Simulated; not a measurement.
**Mg3Zr under changes of volume**

One of the cells (21.911 Å³/atom); the others are scaled copies at fixed shape and fractional positions:

```
CELL_PARAMETERS angstrom
0.00000 3.52558 3.52558
3.52558 0.00000 3.52558
3.52558 3.52558 0.00000
ATOMIC_POSITIONS crystal
Zr 0.50000 0.50000 0.50000
Mg 0.75000 0.75000 0.75000
Mg 0.25000 0.25000 0.25000
Mg 0.00000 0.00000 0.00000
```

The cell comes from a database or a generator and needn't be the stable form of this composition.

* Program: an electronic-structure code
* Functional: PBE
* Potentials or basis: built-in PAW
* Cutoff: 420 eV (not typed: the program's choice for these potentials)
* k mesh: 7 × 7 × 7
* Occupations: fermi-dirac, width 0.05 eV
* Spin: no spin polarisation

```csv
volume (Å³/atom),energy over the lowest point (meV/atom),pressure (GPa)
20.596,14.63,3.7
21.035,?,?
21.473,1.63,1.1
21.911,0.00,0.0
22.349,1.23,-1.0
22.787,5.08,-1.9
23.226,11.32,-2.7
```

What does the run at 21.035 Å³/atom give?

Energy over the lowest point 6.41 meV/atom; pressure 2.3 GPa.

Worked out: A Birch-Murnaghan fit of order 3 (a polynomial in V^(-2/3)) to the other rows has its minimum at 21.93 Å³/atom with B0 = V·E''(V) = 52 GPa and B' = 3.6. It gives 6.40 meV/atom at 21.035 Å³/atom, against the run's 6.41, and -dE/dV = 2.4 GPa, against 2.3.

Energies are extrapolated to zero smearing.

Cost: 7 timed runs behind this (PBE single point; inputs of 4 atoms) needed 1.3 to 1.8 s of wall time each (median 1.8 s), on 2 threads of Arm Neoverse V1. Launch command: `dft run input.yaml --threads 2 --pin off --max-ram 5120MiB --backend cpu --events-out ev --progress --plain --runs-dir out`. The hosts were shared with other jobs. The program was a development build.
